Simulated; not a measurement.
EuMn2P2:

```
Eu Mn P
1.0
     4.14300    0.00000    0.00000
    -2.07150    3.58794    0.00000
     0.00000    0.00000    7.03400
Eu Mn P
1 2 2
Direct
  0.00000 0.00000 0.00000
  0.66667 0.33333 0.38000
  0.33333 0.66667 0.62000
  0.66667 0.33333 0.74000
  0.33333 0.66667 0.26000
```

| Property | Result |
| --- | --- |
| Program | unnamed code |
| Task | relaxation of cell and atoms |
| Functional | PBE |
| Potentials or basis | built-in PAW |
| Cutoff | 420 eV (not typed: the program's choice for these potentials) |
| k mesh | 8 × 8 × 4 |
| Occupations | fermi-dirac, width 0.05 eV |
| Spin | collinear spin, ferromagnetic start |
| Starting moments | [7.0, 4.0, 4.0, 0.0, 0.0] μB |

At the start: volume 20.91 Å³/atom.

Where does the relaxation end?

It ends after 9 steps and the volume is 17.14 Å³/atom (-18.0 %); space group P-3m1 (No. 164, to 0.05 Å); moment 10.75 μB per cell.

The path:
```
step  energy change (eV)  largest force (eV/Å)  volume (Å³)
   1              0.0000                0.9515       104.56
   2             -0.6626                1.2958        92.69
   3             -0.8349                1.4177        83.08
   4             -0.9888                0.5935        84.95
   5             -1.0180                0.1036        87.11
   6             -1.0262                0.0204        85.74
   7             -1.0263                0.0174        85.70
   8             -1.0264                0.0002        85.72
   9             -1.0216                0.0000        85.72
```

Final structure:
```
Eu Mn P
1.0
     3.80668    0.00000    0.00000
    -1.90334    3.29668    0.00000
     0.00000    0.00000    6.83034
Eu Mn P
1 2 2
Direct
  0.00000 0.00000 0.00000
  0.66667 0.33333 0.38505
  0.33333 0.66667 0.61495
  0.66667 0.33333 0.71764
  0.33333 0.66667 0.28236
```

Caveat: the electronic state changed during the relaxation; the volume moved by over 15 %; the plane-wave basis is chosen anew once the cell has moved, so the energies of steps on either side of that aren't comparable; without U or exact exchange the f levels are misplaced, which can shift volumes; only a ferromagnetic start was run, and an antiferromagnetic order may lie lower in energy.

Cost: the PBE cell relaxation behind this (5 atoms in its input) took 2.6 min (wall time) on 2 threads of Arm Neoverse V1, with a peak memory of 0.68 GiB. The command was `dft run input.yaml --threads 2 --pin off --max-ram 5632MiB --backend cpu --events-out ev --progress --plain --runs-dir out`. The host was shared with other jobs. The program was a development build.
